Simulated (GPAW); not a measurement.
Crystal: Cr.

```
CELL_PARAMETERS angstrom
1.14705 -2.46703 0.00000
1.14705 2.46703 0.00000
0.00000 0.00000 4.06431
ATOMIC_POSITIONS crystal
Cr 0.87053 0.12947 0.75000
Cr 0.12947 0.87053 0.25000
```

This isn't the form of Cr at room conditions, which is bcc.

Base run:

| Item | Value |
| --- | --- |
| Program | GPAW 26.7.0 |
| Functional | PBEsol |
| Potentials or basis | PAW data sets generated in the run's folder for this functional |
| Cutoff | 600 eV |
| Basis | pw |
| k mesh | 9 × 9 × 5 |
| Occupations | fermi-dirac, width 0.05 eV |
| Spin | collinear spin, ferromagnetic start |
| Starting moments | [3.0, 3.0] μB |
| Hubbard terms | Cr d U = 6 eV |

Its results: pressure 116.4 GPa; net moment 8.82 μB per cell; site moments Cr +3.93 μB; largest force 0.479 eV/Å.

Question: The run is repeated on the same cell with these changes: hubbard terms from Cr d U = 6 eV to Cr d U = 3 eV. What comes out?

Answer: Pressure 44.1 GPa; net moment 4.62 μB per cell; site moments Cr +2.18 μB; largest force 0.292 eV/Å.

Caveats: the pressure on the cell as given is tens of GPa; the U is typed as a test and isn't derived for this compound.

Timing: of two timed runs behind this (PBEsol+U band structure; inputs of 2 atoms), the shorter needed 90 s of wall time and the longer 3.6 min, on one thread of Arm Neoverse V2. The hosts were shared, so the times are rough.
